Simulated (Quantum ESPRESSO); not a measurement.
# BeAl5N (P4/mmm) in Quantum ESPRESSO: notebook

Aim: see how the results for BeAl5N move with the level of theory and the settings. Levels: optB88-vdW, PBEsol, PW91. Tasks: single point, relaxation of cell and atoms.

Program: Quantum ESPRESSO 7.5. These are calculated values, not measurements. Logs are shortened: lines on timing, memory, paths and dates and some standing lists are left out, and cuts for length are marked.

## (1) Starting point

The structure is tetragonal, space group P4/mmm (No. 123). The conventional cell has a = 3.844 Å, b = 3.844 Å, c = 6.175 Å, α = 90.00°, β = 90.00°, γ = 90.00°. Be (site symmetry 4/mmm) has 8 Al at 2.26 Å as nearest neighbours. Around Al (site symmetry 4/mmm) lie 8 Al at 2.70 Å and 4 N at 2.72 Å. Around Al (site symmetry 2mm) lie 2 Be at 2.26 Å and 1 Al at 2.38 Å. Around N (site symmetry 4/mmm) lie 12 Al at 2.70 to 2.72 Å and 2 Be at 3.09 Å.

The cell was built by a generator and needn't be a form met in nature.

## (2) Single point, optB88-vdW

run.py reads:

```python
import numpy as np
from ase.calculators.espresso import Espresso, EspressoProfile
from ase.io import read

atoms = read('BeAl5N.xyz')

input_data = {
    'control': {'calculation': 'scf', 'prefix': 'pwscf', 'outdir': './tmp', 'tprnfor': True, 'tstress': True, 'disk_io': 'nowf'},
    'system': {'ecutwfc': 60.0, 'ecutrho': 480.0, 'nbnd': 19, 'input_dft': 'vdw-df-obk8', 'occupations': 'smearing', 'smearing': 'fd', 'degauss': 0.00999582},
    'electrons': {'conv_thr': 1.4e-09, 'electron_maxstep': 120, 'mixing_beta': 0.5},
}
pseudopotentials = {'N': 'N.pbe-n-radius_5.UPF', 'Al': 'Al.pbe-n-kjpaw_psl.1.0.0.UPF', 'Be': 'be_pbe_v1.4.uspp.F.UPF'}
profile = EspressoProfile(command='pw.x', pseudo_dir='pseudo')
dft = Espresso(profile=profile, input_data=input_data, pseudopotentials=pseudopotentials, kpts=(7, 7, 5), koffset=(0, 0, 0))
atoms.calc = dft

print(f'energy {atoms.get_potential_energy():.8f} eV')
print('forces (eV/A)')
print(np.round(atoms.get_forces(), 6))
print('stress (eV/A^3, Voigt)')
print(np.round(atoms.get_stress(), 8))
print(f'Fermi level {dft.get_fermi_level():.4f} eV')
```

BeAl5N.xyz reads:

```xyz
7
Lattice="3.8437629800 0.0000000000 0.0000000000 0.0000000000 3.8437629800 0.0000000000 0.0000000000 0.0000000000 6.1753992800" Properties=species:S:1:pos:R:3 pbc="T T T"
Be     0.0000000000      0.0000000000      3.0876996400
Al     1.9218814900      1.9218814900      0.0000000000
Al     0.0000000000      1.9218814900      4.2795330513
Al     1.9218814900      0.0000000000      1.8958662287
Al     0.0000000000      1.9218814900      1.8958662287
Al     1.9218814900      0.0000000000      4.2795330513
N      0.0000000000      0.0000000000      0.0000000000
```

Potentials or basis: SSSP 1.3 efficiency PBE.

On the command line:

```bash
> OMP_NUM_THREADS=1 python run.py
```

The log of the run:

```text
energy -3383.44519563 eV
forces (eV/A)
[[ 0.        0.        0.      ]
 [ 0.        0.        0.      ]
 [ 0.        0.        2.447131]
 [ 0.        0.       -2.447131]
 [ 0.        0.       -2.447131]
 [ 0.        0.        2.447131]
 [ 0.        0.        0.      ]]
stress (eV/A^3, Voigt)
[-0.04126384 -0.04126384 -0.1868515  -0.         -0.         -0.        ]
Fermi level 8.5700 eV
```

espresso.pwi:

```text
&CONTROL
   calculation      = 'scf'
   tstress          = .true.
   tprnfor          = .true.
   outdir           = './tmp'
   prefix           = 'pwscf'
   disk_io          = 'nowf'
   pseudo_dir       = 'pseudo'
/
&SYSTEM
   nbnd             = 19
   ecutwfc          = 60.0
   ecutrho          = 480.0
   occupations      = 'smearing'
   degauss          = 0.00999582
   smearing         = 'fd'
   input_dft        = 'vdw-df-obk8'
   ntyp             = 3
   nat              = 7
   ibrav            = 0
/
&ELECTRONS
   electron_maxstep = 120
   conv_thr         = 1.4e-09
   mixing_beta      = 0.5
/
&IONS
/
&CELL
/
&FCP
/
&RISM
/
ATOMIC_SPECIES
Be 9.0121831 be_pbe_v1.4.uspp.F.UPF
Al 26.9815385 Al.pbe-n-kjpaw_psl.1.0.0.UPF
N 14.007 N.pbe-n-radius_5.UPF

K_POINTS automatic
7 7 5  0 0 0

CELL_PARAMETERS angstrom
3.84376298000000 0.00000000000000 0.00000000000000
0.00000000000000 3.84376298000000 0.00000000000000
0.00000000000000 0.00000000000000 6.17539928000000

ATOMIC_POSITIONS angstrom
Be 0.0000000000 0.0000000000 3.0876996400  
Al 1.9218814900 1.9218814900 0.0000000000  
Al 0.0000000000 1.9218814900 4.2795330513  
Al 1.9218814900 0.0000000000 1.8958662287  
Al 0.0000000000 1.9218814900 1.8958662287  
Al 1.9218814900 0.0000000000 4.2795330513  
N 0.0000000000 0.0000000000 0.0000000000
```

espresso.pwo:

```text
This program is part of the open-source Quantum ESPRESSO suite
     for quantum simulation of materials; please cite
         "P. Giannozzi et al., J. Phys.:Condens. Matter 21 395502 (2009);
         "P. Giannozzi et al., J. Phys.:Condens. Matter 29 465901 (2017);
         "P. Giannozzi et al., J. Chem. Phys. 152 154105 (2020);
     in publications or presentations arising from this work. More details at

Warning: card &CELL ignored
Warning: card &FCP ignored
Warning: card &RISM ignored

     file Al.pbe-n-kjpaw_psl.1.0.0.UPF: wavefunction(s)  3S 3P renormalized

     IMPORTANT: XC functional enforced from input :
     Exchange-correlation= VDW-DF-OBK8
                           (   1   4  23   0   1   0   0)
     Any further DFT definition will be discarded
     Please, verify this is what you really want

     Message from routine setup:
     using ibrav=0 with symmetry is DISCOURAGED, use correct ibrav instead

     G-vector sticks info
     --------------------
     sticks:   dense  smooth     PW     G-vecs:    dense   smooth      PW
     Sum        2025    1005    293               109353    38637    6027

     Using Slab Decomposition

     bravais-lattice index     =            0
     lattice parameter (alat)  =       7.2637  a.u.
     unit-cell volume          =     615.7081 (a.u.)^3
     number of atoms/cell      =            7
     number of atomic types    =            3
     number of electrons       =        24.00
     number of Kohn-Sham states=           19
     kinetic-energy cutoff     =      60.0000  Ry
     charge density cutoff     =     480.0000  Ry
     scf convergence threshold =      1.4E-09
     mixing beta               =       0.5000
     number of iterations used =            8  plain     mixing
     Exchange-correlation= VDW-DF-OBK8
                           (   1   4  23   0   1   0   0)

     celldm(1)=   7.263659  celldm(2)=   0.000000  celldm(3)=   0.000000
     celldm(4)=   0.000000  celldm(5)=   0.000000  celldm(6)=   0.000000

     crystal axes: (cart. coord. in units of alat)
               a(1) = (   1.000000   0.000000   0.000000 )
               a(2) = (   0.000000   1.000000   0.000000 )
               a(3) = (   0.000000   0.000000   1.606603 )

     reciprocal axes: (cart. coord. in units 2 pi/alat)
               b(1) = (  1.000000  0.000000  0.000000 )
               b(2) = (  0.000000  1.000000  0.000000 )
               b(3) = (  0.000000  0.000000  0.622431 )

     PseudoPot. # 1 for Be read from file:
     be_pbe_v1.4.uspp.F.UPF
     Pseudo is Ultrasoft, Zval =  4.0
     Generated by new atomic code, or converted to UPF format
     Using radial grid of  769 points,  6 beta functions with:
                l(1) =   0
                l(2) =   0
                l(3) =   0
                l(4) =   1
                l(5) =   1
                l(6) =   2
     Q(r) pseudized with 10 coefficients,  rinner =    1.000   1.000   1.000
                                                       1.000   1.000

     PseudoPot. # 2 for Al read from file:
     Al.pbe-n-kjpaw_psl.1.0.0.UPF
     Pseudo is Projector augmented-wave + core cor, Zval =  3.0
     Generated using "atomic" code by A. Dal Corso  v.5.1
     Shape of augmentation charge: PSQ
     Using radial grid of 1135 points,  6 beta functions with:
                l(1) =   0
                l(2) =   0
                l(3) =   1
                l(4) =   1
                l(5) =   2
                l(6) =   2
     Q(r) pseudized with 0 coefficients

     PseudoPot. # 3 for N  read from file:
     N.pbe-n-radius_5.UPF
     Pseudo is Ultrasoft + core correction, Zval =  5.0
     Generated using "atomic" code by A. Dal Corso  v.5.1
     Using radial grid of 1085 points,  4 beta functions with:
                l(1) =   0
                l(2) =   0
                l(3) =   1
                l(4) =   1
     Q(r) pseudized with 0 coefficients

     atomic species   valence    mass     pseudopotential
     Be                4.00     9.01218     Be( 1.00)
[... 40 lines left out ...]
     %                                                                      %
     %   T. Thonhauser et al., PRL 115, 136402 (2015).                      %
     %   T. Thonhauser et al., PRB 76, 125112 (2007).                       %
     %   K. Berland et al., Rep. Prog. Phys. 78, 066501 (2015).             %
     %   D.C. Langreth et al., J. Phys.: Condens. Matter 21, 084203 (2009). %
     %                                                                      %
     % If you are calculating stress with vdW-DF, please also cite:         %
     %                                                                      %
     %   R. Sabatini et al., J. Phys.: Condens. Matter 24, 424209 (2012).   %
     %                                                                      %
     %%%%%%%%%%%%%%%%%%%%%%%%%%%%%%%%%%%%%%%%%%%%%%%%%%%%%%%%%%%%%%%%%%%%%%%%

     %%%%%%%%%%%%%%%%%%%%%%%%%%%%%%%%%%%%%%%%%%%%%%%%%%%%%%%%%%%%%%%%%%%%%%%%
     %                                                                      %
     %  vdW-DF NEWS:                                                        %
     %                                                                      %
     %  * vdW-DF3 is now available. DOI: 10.1021/acs.jctc.0c00471           %
     %    use with input_dft = 'vdW-DF3-opt1' or 'vdW-DF3-opt2'             %
     %                                                                      %
     %  * Unscreened and range-separated hybrid vdW-DF-cx functionals       %
     %    DOI: 10.1063/1.4986522 and 10.1088/1361-648X/ac2ad2               %
     %    use with input_dft = 'vdW-DF-cx0'    and 'vdW-DF-ahcx'            %
     %  * Unscreened and range-separated hybrid vdW-DF2-b86r functionals    %
     %    DOI: 10.1063/1.4986522 and DOI: 10.1103/PhysRevX.12.041003        %
     %    use with input_dft = 'vdW-DF2-br0' and 'vdW-DF2-ahbr'             %
     %                                                                      %
     %%%%%%%%%%%%%%%%%%%%%%%%%%%%%%%%%%%%%%%%%%%%%%%%%%%%%%%%%%%%%%%%%%%%%%%%

     Starting wfcs are   29 randomized atomic wfcs

     Self-consistent Calculation

     iteration #  1     ecut=    60.00 Ry     beta= 0.50
     Davidson diagonalization with overlap
     ethr =  1.00E-02,  avg # of iterations =  3.7

     total energy              =    -248.41234476 Ry
     estimated scf accuracy    <       0.66613180 Ry
[... 71 lines left out ...]
     iteration # 12     ecut=    60.00 Ry     beta= 0.50
     Davidson diagonalization with overlap
     ethr =  2.33E-11,  avg # of iterations =  2.7

     End of self-consistent calculation

          k = 0.0000 0.0000 0.0000 (  4789 PWs)   bands (ev):

   -90.4541  -5.7471  -1.7851   0.2500   3.1427   4.5708   4.5708   6.7260
     6.7260   6.9320   7.4279   8.9041   9.3230   9.3230   9.9792  10.0546
    11.9722  11.9723  12.4313
[... 171 lines left out ...]
   -90.4541  -4.8733   0.7772   1.6221   1.7259   2.5629   2.5699   3.3651
     4.0588   5.3713   6.9746   8.1099   8.2933   9.5526   9.8117  10.1431
    11.8683  13.2652  13.3251

     the Fermi energy is     8.5700 ev

!    total energy              =    -248.67865687 Ry
     estimated scf accuracy    <          1.9E-10 Ry
     smearing contrib. (-TS)   =      -0.01323725 Ry
     internal energy E=F+TS    =    -248.66541962 Ry

     The total energy is F=E-TS. E is the sum of the following terms:
     one-electron contribution =      -8.08286220 Ry
     hartree contribution      =      12.91409217 Ry
     xc contribution           =     -23.94934187 Ry
     ewald contribution        =     -53.31764560 Ry
     one-center paw contrib.   =    -176.22966212 Ry

     convergence has been achieved in  12 iterations

     Forces acting on atoms (cartesian axes, Ry/au):

     atom    1 type  1   force =     0.00000000    0.00000000    0.00000000
     atom    2 type  2   force =     0.00000000    0.00000000    0.00000000
     atom    3 type  2   force =     0.00000000    0.00000000    0.09517825
     atom    4 type  2   force =     0.00000000    0.00000000   -0.09517825
     atom    5 type  2   force =     0.00000000    0.00000000   -0.09517825
     atom    6 type  2   force =     0.00000000    0.00000000    0.09517825
     atom    7 type  3   force =     0.00000000    0.00000000    0.00000000

     Total force =     0.190357     Total SCF correction =     0.000017

     Computing stress (Cartesian axis) and pressure

          total   stress  (Ry/bohr**3)                   (kbar)     P=      143.86
   0.00044942   0.00000000   0.00000000           66.11        0.00        0.00
   0.00000000   0.00044942   0.00000000            0.00       66.11        0.00
   0.00000000   0.00000000   0.00203507            0.00        0.00      299.37

=------------------------------------------------------------------------------=
   JOB DONE.
=------------------------------------------------------------------------------=
```

Wall time 94 s (1 thread of AMD EPYC 9R45 (Zen 5), shared host); peak memory 0.48 GiB.

Results:

| Quantity | Value |
| --- | --- |
| Free energy | -3383.4455 eV |
| Pressure | 14.4 GPa |
| Largest force | 2.447 eV/Å |
| Band gap on the k mesh | none (metal or under the smearing width) |

Forces in eV/Å, atoms in the order of the input:
```
Be   0.000  0.000  0.000
Al   0.000  0.000  0.000
Al   0.000  0.000  2.447
Al   0.000  0.000 -2.447
Al   0.000  0.000 -2.447
Al   0.000  0.000  2.447
N    0.000  0.000  0.000
```

Caveat: the potentials were made for another functional, which shifts forces and pressure.

## (3) Relaxation of cell and atoms, PBEsol

run.py reads:

```python
import numpy as np
from ase.calculators.espresso import Espresso, EspressoProfile
from ase.io import read

atoms = read('BeAl5N.xyz')

input_data = {
    'control': {'calculation': 'scf', 'prefix': 'pwscf', 'outdir': './tmp', 'tprnfor': True, 'tstress': True, 'disk_io': 'low'},
    'system': {'ecutwfc': 88.0, 'nbnd': 19, 'input_dft': 'pbesol', 'occupations': 'smearing', 'smearing': 'fd', 'degauss': 0.01469973},
    'electrons': {'conv_thr': 1.4e-09, 'electron_maxstep': 120, 'mixing_beta': 0.5},
}
pseudopotentials = {'N': 'N.upf', 'Al': 'Al.upf', 'Be': 'Be.upf'}
profile = EspressoProfile(command='pw.x', pseudo_dir='pseudo')
dft = Espresso(profile=profile, input_data=input_data, pseudopotentials=pseudopotentials, kpts=(4, 4, 3), koffset=(0, 0, 0))
atoms.calc = dft

from ase.optimize import LBFGS
from ase.filters import FrechetCellFilter
done = LBFGS(FrechetCellFilter(atoms), trajectory='opt.traj').run(fmax=0.02, steps=30)
print('converged', done)
print('cell (A)', np.round(atoms.cell.cellpar(), 5))
print(f'energy {atoms.get_potential_energy():.8f} eV')
print('forces (eV/A)')
print(np.round(atoms.get_forces(), 6))
print('stress (eV/A^3, Voigt)')
print(np.round(atoms.get_stress(), 8))
print(f'Fermi level {dft.get_fermi_level():.4f} eV')
```

BeAl5N.xyz is that of step 2.

Potentials or basis: PseudoDojo 0.4.1 SR LDA standard.

On the command line:

```bash
> OMP_NUM_THREADS=1 python run.py
```

It took 4.6 min on 1 thread of AMD EPYC 9R45 (Zen 5), shared host; peak memory 0.15 GiB.

Results (log left out):

- Free energy: -977.8897 eV
- Relaxed volume: 13.84 Å³/atom
- Relaxed cell: a = 3.713 Å, b = 3.713 Å, c = 7.028 Å, α = 90.00°, β = 90.00°, γ = 90.00°
- Space group after relaxing (to 0.05 Å): P4/mmm (No. 123)
- Energy gained by relaxing: 159.3 meV/atom
- Ionic steps: 17
- Pressure after relaxing: 0.1 GPa
- Band gap on the k mesh: none (metal or under the smearing width)

Step by step:
```tsv
step	energy change (eV)	largest force (eV/Å)	pressure (GPa)	volume (Å³)
1	0.0000	2.3075	8.74	91.24
2	-0.3021	1.6433	7.35	91.64
3	-0.7325	0.3383	4.83	92.91
4	-0.7920	0.0086	4.07	93.61
5	-0.8161	0.1637	3.41	94.31
6	-0.8343	0.2556	2.66	95.09
7	-0.8640	0.3213	1.24	96.56
8	-0.9005	0.3120	-0.69	98.57
9	-0.9341	0.2201	-2.41	100.30
10	-0.9603	0.0675	-3.35	101.07
11	-0.9739	0.0622	-3.27	100.75
12	-0.9839	0.1246	-2.85	100.14
13	-1.0101	0.2113	-1.78	98.77
14	-1.0539	0.2612	-0.26	96.95
15	-1.0972	0.1794	1.08	95.62
16	-1.1124	0.0471	0.77	96.10
17	-1.1153	0.0001	0.06	96.89
```

Final structure:
```cif
data_structure
_symmetry_space_group_name_H-M 'P 1'
_symmetry_Int_Tables_number 1
_cell_length_a 3.7130
_cell_length_b 3.7130
_cell_length_c 7.0280
_cell_angle_alpha 90.000
_cell_angle_beta 90.000
_cell_angle_gamma 90.000
_cell_volume 96.89
loop_
_atom_site_label
_atom_site_type_symbol
_atom_site_fract_x
_atom_site_fract_y
_atom_site_fract_z
_atom_site_occupancy
Be1 Be 0.00000 0.00000 0.50000 1
Al1 Al 0.50000 0.50000 0.00000 1
Al2 Al 0.00000 0.50000 0.71531 1
Al3 Al 0.50000 0.00000 0.28469 1
Al4 Al 0.00000 0.50000 0.28469 1
Al5 Al 0.50000 0.00000 0.71531 1
N1 N 0.00000 0.00000 0.00000 1
```

Levels at points of the mesh, in eV from the Fermi level:
```
             k point  band 9  band 10  band 11  band 12  band 13  band 14  band 15  band 16
  (0.00, 0.00, 0.00)   -0.75    -0.75    -0.36     0.24     0.56     0.56     1.33     2.37
 (0.00, -0.50, 0.00)   -1.64    -1.28    -0.50     0.50     0.82     2.37     2.58     2.73
(-0.50, -0.50, 0.00)   -4.19    -4.00    -3.12    -3.12    -1.27    -0.56     2.36     2.36
```

Caveat: the k mesh is coarse (spacing up to 0.41 Å⁻¹), so the values aren't converged; the potentials were made for another functional, which shifts forces and pressure.

## (4) Single point, PW91

run.py reads:

```python
import numpy as np
from ase.calculators.espresso import Espresso, EspressoProfile
from ase.io import read

atoms = read('POSCAR')

input_data = {
    'control': {'calculation': 'scf', 'prefix': 'pwscf', 'outdir': './tmp', 'tprnfor': True, 'tstress': True, 'disk_io': 'nowf'},
    'system': {'ecutwfc': 106.0, 'nbnd': 19, 'input_dft': 'pw91', 'occupations': 'smearing', 'smearing': 'mp', 'degauss': 0.00183747},
    'electrons': {'conv_thr': 1.4e-09, 'electron_maxstep': 120, 'mixing_beta': 0.05},
}
pseudopotentials = {'N': 'N.upf', 'Al': 'Al.upf', 'Be': 'Be.upf'}
profile = EspressoProfile(command='pw.x', pseudo_dir='pseudo')
dft = Espresso(profile=profile, input_data=input_data, pseudopotentials=pseudopotentials, kpts=(7, 7, 5), koffset=(0, 0, 0))
atoms.calc = dft

print(f'energy {atoms.get_potential_energy():.8f} eV')
print('forces (eV/A)')
print(np.round(atoms.get_forces(), 6))
print('stress (eV/A^3, Voigt)')
print(np.round(atoms.get_stress(), 8))
print(f'Fermi level {dft.get_fermi_level():.4f} eV')
```

POSCAR reads:

```
BeAl5N
1.0
    3.8437629800      0.0000000000      0.0000000000
    0.0000000000      3.8437629800      0.0000000000
    0.0000000000      0.0000000000      6.1753992800
Be Al N
1 5 1
Direct
    0.0000000000      0.0000000000      0.5000000000
    0.5000000000      0.5000000000      0.0000000000
    0.0000000000      0.5000000000      0.6929969800
    0.5000000000      0.0000000000      0.3070030200
    0.0000000000      0.5000000000      0.3070030200
    0.5000000000      0.0000000000      0.6929969800
    0.0000000000      0.0000000000      0.0000000000
```

Potentials or basis: PseudoDojo 0.4 SR PBE stringent.

On the command line:

```bash
> OMP_NUM_THREADS=1 python run.py
```

It took 88 s on 1 thread of AMD EPYC 9R45 (Zen 5), shared host; peak memory 0.23 GiB.

The run converged. Its results:

```
Free energy            : -978.5445 eV
Pressure               : 14.0 GPa
Largest force          : 2.473 eV/Å
Band gap on the k mesh : none (metal or under the smearing width)
```

Forces in eV/Å, atoms in the order of the input:
```
Be   0.000  0.000  0.000
Al   0.000  0.000  0.000
Al   0.000  0.000  2.473
Al   0.000  0.000 -2.473
Al   0.000  0.000 -2.473
Al   0.000  0.000  2.473
N    0.000  0.000  0.000
```

Stress tensor (GPa, compression positive):
```
 6.13  0.00  0.00
 0.00  6.13  0.00
 0.00  0.00 29.76
```

Levels at points of the mesh, in eV from the Fermi level:
```
           k point  band 9  band 10  band 11  band 12  band 13  band 14  band 15  band 16
(0.00, 0.00, 0.00)   -1.88    -1.63    -1.17     0.33     0.72     0.72     1.27     1.40
```

Caveat: the potentials were made for another functional, which shifts forces and pressure.

## (5) The reference run

An earlier run on the cell as given: functional PBE; potentials or basis SSSP 1.3 efficiency PBE; cutoff 816 eV; density cutoff 6531 eV; k mesh 7 × 7 × 5; occupations fermi-dirac, width 0.05 eV; no spin polarisation.

- Pressure: 13.6 GPa
- Largest force: 2.475 eV/Å
- Band gap on the k mesh: none (metal or under the smearing width)

## (6) The runs side by side

```tsv
task	level	potentials or basis	cell	k mesh	cutoff (eV)	smearing	mixing beta	ASE optimiser	other keys	mesh quality	gap on the mesh (eV)	pressure (GPa)	largest force (eV/Å)
single point	optB88-vdW	SSSP 1.3 efficiency PBE	as given	7 × 7 × 5	816	fermi-dirac 0.136 eV	0.5	-	-	not flagged	none	14.4	2.45
relaxation of cell and atoms	PBEsol	PseudoDojo 0.4.1 SR LDA standard	relaxed	4 × 4 × 3	1197	fermi-dirac 0.2 eV	0.5	LBFGS	-	coarse	none	0.1	-
single point	PW91	PseudoDojo 0.4 SR PBE stringent	as given	7 × 7 × 5	1442	methfessel-paxton 0.025 eV	0.05	-	smearing = methfessel-paxton; width = 0.025; mixing_beta = 0.05	not flagged	none	14.0	2.47
single point	PBE	SSSP 1.3 efficiency PBE	as given	7 × 7 × 5	816	fermi-dirac 0.05 eV	0.5	-	-	not flagged	none	13.6	2.47
```

Alike in all rows: no spin polarisation.

Caveats: some runs use coarse meshes; the potentials were made for another functional, which shifts forces and pressure (some runs); forces of over 1 eV/Å show positions far from the minimum, so gaps and moduli don't describe the material at rest (some runs).

Total energies depend on the potentials used, so only differences within one code and one set of settings carry meaning.
